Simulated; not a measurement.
SrAlGeH (P3m1): elastic constants by finite strains

Level of theory: PBEsol, PAW on the program's default frozen-core files (fitted under PBE), scalar-relativistic.

The cell comes from a PAW relaxation under the same functional.

The structure is one entry of a database and needn't be the stable phase.

Command line:

```sh
dft run input.yaml --threads 2 --pin off --max-ram 5120MiB --backend cpu --events-out ev --progress --plain --runs-dir out
```

Input:

```yaml
crystal:
  lattice:
    - [4.23028475024, 0.0, 0.0]
    - [-2.11514237512, 3.66353405895, 0.0]
    - [0.0, 0.0, 4.83777499907]
  atoms:
    - { symbol: Sr, position: [0.333333333333, 0.666666666667, 0.005277085869] }
    - { symbol: Al, position: [0.0, 0.0, 0.462144796724] }
    - { symbol: Ge, position: [0.666666666667, 0.333333333333, 0.562454651957] }
    - { symbol: H, position: [0.0, 0.0, 0.099321465451] }
kpoints:
  mp_grid: { grid: [6, 6, 4] }
scf:
  occupations: { method: fixed }
hamiltonian:
  xc: pbesol
  pseudopotentials: { kind: paw }
elastic:
  mode: relaxed_ion
  stencil: two_point
  amplitude: 0.008
```

The program printed:

```
Warning: RAYON_NUM_THREADS=2 ignored (pool sized by the plan → 2); use --threads N
Engine: dft, x86_64-unknown-linux-gnu
Pseudopotentials: kind: paw
Pseudopotential: Sr, paw, valence charge 10, recommended cutoff 420 eV (normal), Sr.paw
Pseudopotential: Al, paw, valence charge 3, recommended cutoff 420 eV (normal), Al.paw
Pseudopotential: Ge, paw, valence charge 14, recommended cutoff 420 eV (normal), Ge.paw
Pseudopotential: H, paw, valence charge 1, recommended cutoff 420 eV (normal), H.paw
Functional definition: PBEsol
  exchange = pbesol_x
  correlation = pbesol_c
Crystal: 4 atoms, lattice volume = 74.975 Å³
Basis set: ecut = 420 eV, 1463 PW (Γ), exchange–correlation on 60×60×72 points (8 copies of the dense FFT grid, shifted against one another)
Bands: 18, of which v1, the nominal top of the filled ones, is band 14 counted from 1 (13 counted from 0)
Symmetry: 6 space group operations
Space group: P3m1 (ITA 156), of the structure as read, at distance tolerance 4.2e-5 Å
k-points: 24 of 144 (time reversal used)
Non-local potential: Sr, projectors of the file, l = 0: 3, l = 1: 2, l = 2: 2
Non-local potential: Al, projectors of the file, l = 0: 2, l = 1: 2, l = 2: 1
Non-local potential: Ge, projectors of the file, l = 0: 2, l = 1: 2, l = 2: 3, l = 3: 1
Non-local potential: H, projectors of the file, l = 0: 2, l = 1: 1
PAW form: soft (Blöchl's): semilocal exchange-correlation on the pseudo side does not see the compensation charge
PAW frozen core: Sr, regenerated for the run's functional, and the local potential with it (the file was generated under x = pbe(κ = 0.804, μ = 0.2195149727645171), c = pbe(β = 0.06672455060314922))
PAW frozen core: Al, regenerated for the run's functional, and the local potential with it (the file was generated under x = pbe(κ = 0.804, μ = 0.2195149727645171), c = pbe(β = 0.06672455060314922))
PAW frozen core: Ge, regenerated for the run's functional, and the local potential with it (the file was generated under x = pbe(κ = 0.804, μ = 0.2195149727645171), c = pbe(β = 0.06672455060314922))
PAW one-centre angular grid: Sr, 110 points (default); XC on 64 Gauss nodes
PAW one-centre angular grid: Al, 110 points (default); XC on 64 Gauss nodes
PAW one-centre angular grid: Ge, 590 points (default); XC on 64 Gauss nodes
PAW one-centre angular grid: H, 110 points (default); XC on 64 Gauss nodes
Initial density: superposition of atomic densities (neutral atoms: chi_scale 0, normalization atom), corrected by the library's trained network
Initial wavefunctions: pseudopotential atomic-orbital guess
Functional: x = pbesol(κ = 0.804, μ = 0.12345679012345678), c = pbesol(β = 0.046)
SCF iter   1: F=—  HF=-8288.052490 eV  |F-HF|=—  |Δ(HF+E_count)|=         —  Δρ=4.31e-3  dr2=1.36e-2  ethr=1.77e-3  ⟨swp⟩=5.0  Hψ=2087  notcnv=0  defer=19
preconditioner: auto → Resta (q_TF=auto, 2.315 Å⁻¹)  ε∞=4.6  [insulator: Δε(μ)=0.563 eV  Ē_g=7.110 eV  n_scr=20 (ndim 8)  ℏωp=13.6 eV  f_vac=0.000  ε∞_Penn≈4.6]
SCF iter   2: F=—  HF=-8288.049433 eV  |F-HF|=—  |Δ(HF+E_count)|=   3.06e-3  Δρ=2.22e-3  dr2=4.45e-3  ethr=4.86e-5  ⟨swp⟩=2.2  Hψ=798  notcnv=0  defer=45
[... 124 lines left out ...]
SCF 48 converged in 9 iterations: F = -8288.047570 eV  dr2 = 2.32e-14
SCF converged after 10 iterations
Free energy (F): -8288.048228 eV
Harris-Foulkes:  -8288.048228 eV  (|F-HF|=1.82e-12)
Internal energy: -8288.048228 eV  (E = F + TS)
E sigma→0 (E₀):  -8288.048228 eV
Fermi energy:    7.920807 eV
--- Per-component energies (eV) ---
  E_band       = -228.149095
  E_kinetic    = 394.707255
  E_local      = -3269.547744  (includes V_loc(G=0)·N_el)
  E_nonlocal   = 635.077863
  E_hartree    = 1319.994076
  E_xc         = -295.865147
  E_vxc        = -268.314493  (∫ρ·V_xc dr)
  E_paw        = -5079.235131  (= ΣΔE_a)
  E_vpaw       = -360.059185  (= ΣTr[D̂ρ^β])
  E_aug_tail   = -0.000941  (compensation charges beyond the density's cutoff)
  E_ewald      = -1994.249881
  E_core_change = 1.071423  (= ΣΔE_core)
  E_smearing   = -0.000000  (= −TS)
  E_closure    = -0.000000  (closes the sum)
  Σ components = -8288.048228   (vs F -8288.048228, Δ=0.00e0)
--- Forces (eV/Å), atoms counted from 1 ---
  atom   1  Sr     0.00000000     0.00000000    -0.00000084
  atom   2  Al     0.00000000    -0.00000000     0.00000151
  atom   3  Ge     0.00000000     0.00000000    -0.00000558
  atom   4  H      0.00000000     0.00000000     0.00000465
  max |Σ_I F_I| component: 2.57e-7 eV/Å
--- Stress (GPa, compression-positive) ---
        0.040952       0.000000       0.000000
        0.000000       0.040952      -0.000000
        0.000000      -0.000000      -0.147863
  P = ⅓ Tr σ = -0.0220 GPa (-0.220 kbar)
--- Elastic constants: 3 strain directions × 2 members + reference (group order 6) ---
  dense FFT box of the reference and of every strained cell: 30×30×36
  strains applied: 11, 33, 23; error gains: componentwise 1.00 (the most a stress slope's error grows in a printed constant), spectral 1.41 (1 for all six strains in a standard setting)
  reference relaxed by the batch: 6 steps; max|allowed force component| 9.95e-3 eV/Å at the deck's positions, 5.57e-6 at the last accepted step, 5.52e-6 by the solve of record
  largest displacement 2.6e-3 Å; the constants are those of the deck's cell at these positions:
  atoms:
    - { symbol: Sr, position: [0.3333333333333333, 0.6666666666666666, 0.005433632105853053] }
    - { symbol: Al, position: [-2.0695459315011268e-20, 8.278183726004534e-21, 0.4623141917498289] }
    - { symbol: Ge, position: [0.6666666666666667, 0.3333333333333333, 0.561909462430083] }
    - { symbol: H, position: [-2.6786167481316004e-20, 1.0714466992526391e-20, 0.09954071371523479] }
  C = ∂σ_k/∂η_j (tension-positive GPa; Voigt order 11 22 33 23 13 12):
       143.939     38.523     22.912     15.394      0.000     -0.000
        38.523    143.939     22.912    -15.394      0.000     -0.000
        22.723     22.723     60.386      0.000     -0.000     -0.000
        15.404    -15.404     -0.000     42.833      0.000      0.000
         0.000     -0.000      0.000      0.000     42.833     15.404
        -0.000     -0.000      0.000      0.000     15.394     52.708
  reference stress σ⁰ (GPa):     -0.041     -0.041      0.148      0.000     -0.000     -0.000
  C* (energy form; C + prestress term) asymmetry max|C*_kj − C*_jk| = 9.822e-3 GPa — a small one proves nothing (zero by symmetry where the batch's group is 432, −43m or m−3m); a large one is finite-difference/SCF noise where ...
  moduli (Voigt/Reuss/Hill, GPa): K = 57.40/47.07/52.23   G = 45.28/38.73/42.01   E = 99.38   ν = 0.183
  mechanically stable: yes (min eigenvalue of sym C = 31.60 GPa)
  strain η (Voigt 11):  stress-route row diagonal C_11 = 143.94 GPa, energy-path curvature d²(F+E_count+ΔE)/dδ²/Ω₀ = 143.94 GPa
         δ    σ_11 (GPa)             F (eV)   n_scf  n_hpsi   n_pw
    -8.000e-3      -1.2206       -8288.0458651       9   14630   1472   relax 6 steps, max|allowed force component| 1.23e-5 eV/Å
     8.000e-3       1.0824       -8288.0462449       9   14266   1496   relax 7 steps, max|allowed force component| 6.77e-6 eV/Å
  strain η (Voigt 33):  stress-route row diagonal C_33 = 60.39 GPa, energy-path curvature d²(F+E_count+ΔE)/dδ²/Ω₀ = 60.35 GPa
         δ    σ_33 (GPa)             F (eV)   n_scf  n_hpsi   n_pw
    -8.000e-3      -0.3394       -8288.0478401      10    7933   1473   relax 4 steps, max|allowed force component| 1.59e-5 eV/Å
     8.000e-3       0.6268       -8288.0467680       9    7280   1500   relax 7 steps, max|allowed force component| 1.53e-7 eV/Å
  strain η (Voigt 23):  stress-route row diagonal C_44 = 42.83 GPa, energy-path curvature d²(F+E_count+ΔE)/dδ²/Ω₀ = 42.79 GPa
         δ    σ_23 (GPa)             F (eV)   n_scf  n_hpsi   n_pw
    -8.000e-3      -0.3412       -8288.0475741       9   14636   1480   relax 5 steps, max|allowed force component| 2.12e-5 eV/Å
     8.000e-3       0.3442       -8288.0475698       9   14627   1480   relax 6 steps, max|allowed force component| 1.57e-6 eV/Å
```

The calculation finished and met its thresholds.

### Elastic constants

Elastic constants of a crystal by Kohn-Sham DFT: slopes of the stress over finite engineering strains of the given cell, Voigt indices, Cartesian axes as in the input.

```
Pressure at rest         : -0.022 GPa
Least elastic eigenvalue : 31.6 GPa
Elastically stable       : yes
```

```
index  elastic (GPa)
   11          143.9
   12          38.52
   13          22.82
   14           15.4
   33          60.39
   44          42.83
```

### Strained cells

Stress of each strained cell less that at rest, tension positive.

| strain component | strain | stress xx (GPa) | stress yy (GPa) | stress zz (GPa) | stress yz (GPa) | stress xz (GPa) | stress xy (GPa) | relaxation steps |
| --- | --- | --- | --- | --- | --- | --- | --- | --- |
| xx | -0.008 | -1.18 | -0.3177 | -0.1888 | -0.1275 | 0 | 0 | 6 |
| xx | 0.008 | 1.123 | 0.2987 | 0.1748 | 0.1189 | 0 | 0 | 7 |
| zz | -0.008 | -0.1886 | -0.1886 | -0.4873 | 0 | 0 | 0 | 4 |
| zz | 0.008 | 0.178 | 0.178 | 0.4789 | 0 | 0 | 0 | 7 |
| yz | -0.008 | -0.1244 | 0.1183 | -0.0054 | -0.3412 | 0 | 0 | 5 |
| yz | 0.008 | 0.1218 | -0.128 | -0.0054 | 0.3442 | 0 | 0 | 6 |

**Elastic moduli**

Hill averages of a grain aggregate, Debye temperature from the mean sound speed over directions.

```
Bulk modulus                     : 52.23 GPa
Shear modulus                    : 42.01 GPa
Young modulus                    : 99.38 GPa
Poisson ratio                    : 0.1829
Bulk over shear modulus          : 1.243
Elastic anisotropy index         : 1.065
Least young modulus              : 54.68 GPa
Largest young modulus            : 147.1 GPa
Longitudinal sound speed         : 5095 m/s
Transverse sound speed           : 3174 m/s
Elastic debye temperature        : 383.7 K
Linear compressibility (x, y, z) : 3.766, 3.766, 13.71 1/TPa
```

Keep in mind: frozen-core PAW files fitted under PBE, their cores solved anew for the functional of the run; constants at zero field, no piezoelectric stiffening.

Cost: 77 s on 2 threads of Intel(R) Xeon(R) Platinum 8488C (Sapphire Rapids) (shared host), peak memory 0.46 GiB.
